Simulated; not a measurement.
**A crystal of composition P2HNF4 at more than one level of theory**

Plane-wave PAW calculations, scalar-relativistic unless spin-orbit coupling is named; Γ-centred meshes, relaxations with the symmetry kept. Pressure is positive in compression. No spin polarisation at the first level.

Settings: cutoff 420 eV, Γ-centred mesh 4×4×2 on the computed 32-atom cell, Gaussian smearing of 0.02 eV; no spin polarisation.

Structure relaxed with PBE+D3(BJ):

```cif
data_structure
_symmetry_space_group_name_H-M 'P2_1/c'
_symmetry_Int_Tables_number 14
_cell_length_a 8.5578
_cell_length_b 4.7306
_cell_length_c 14.0051
_cell_angle_alpha 90.000
_cell_angle_beta 120.533
_cell_angle_gamma 90.000
_cell_volume 488.37
loop_
_atom_site_label
_atom_site_type_symbol
_atom_site_symmetry_multiplicity
_atom_site_Wyckoff_symbol
_atom_site_fract_x
_atom_site_fract_y
_atom_site_fract_z
_atom_site_occupancy
H1 H 4 e 0.92593 0.29294 0.35382 1
P1 P 4 e 0.71281 0.35206 0.16075 1
P2 P 4 e 0.69282 0.57864 0.34839 1
N1 N 4 e 0.80505 0.38963 0.29975 1
F1 F 4 e 0.68145 0.34925 0.42964 1
F2 F 4 e 0.73482 0.01360 0.15619 1
F3 F 4 e 0.86142 0.74980 0.44613 1
F4 F 4 e 0.88879 0.42736 0.15169 1
```

| level | cell | cutoff (eV) | k mesh | primitive cell | V (Å³/atom) | P (GPa; residual where relaxed) | gap on mesh (eV) |
| --- | --- | --- | --- | --- | --- | --- | --- |
| PBE+D3(BJ) | relaxed | 420 | 4×4×2 | a = 8.56 Å, b = 4.73 Å, c = 14.01 Å, α = 90.00°, β = 120.53°, γ = 90.00° | 15.3 | -0.01 | 4.81 |
| r2SCAN+D3(BJ) | relaxed | 500 | 4×4×2 | a = 8.33 Å, b = 4.59 Å, c = 13.69 Å, α = 90.00°, β = 120.79°, γ = 90.00° | 14.1 | 0.00 | 5.13 |

The D3 damping used with r2SCAN was fitted together with a three-body term that is left out here.

Cost: 2 runs of about 49 core-minutes in all, on Arm Neoverse V1 (shared hosts).